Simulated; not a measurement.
## Zn: the effect of functional

Crystal: Zn.

```
CELL_PARAMETERS angstrom
-1.59981 1.59981 1.59981
1.59981 -1.59981 1.59981
1.59981 1.59981 -1.59981
ATOMIC_POSITIONS crystal
Zn 0.00000 0.00000 0.00000
```

This isn't the form of Zn at room conditions, which is hcp.

The cell isn't the ideal one: volume scaled by 1.06.

Alike in all runs:

```yaml
Program: an electronic-structure code
Task: single point
Potentials_or_basis: all-electron LAPW, scalar-relativistic
Basis_error_allowed: 0.001 eV/atom
k_mesh: 12 × 12 × 12
Occupations: fermi-dirac, width 0.05 eV
Spin: no spin polarisation
```

One run gave: pressure -10.3 GPa. Which functional did it use?
A. LDA
B. r2SCAN
C. PBEsol

A.

```tsv
functional	cutoff	pressure (GPa)
LDA	242 eV (chosen from the basis error)	-10.3
PBEsol	241 eV (chosen from the basis error)	-7.7
r2SCAN	241 eV (chosen from the basis error)	-7.6
```

Wall time of the runs: LDA single point, 4 s; PBEsol single point, 4.1 s; r2SCAN single point, 5.5 s. They ran on one thread of Arm Neoverse V1. Each time covers all that its run computed. The hosts were shared, and the program was a development build.
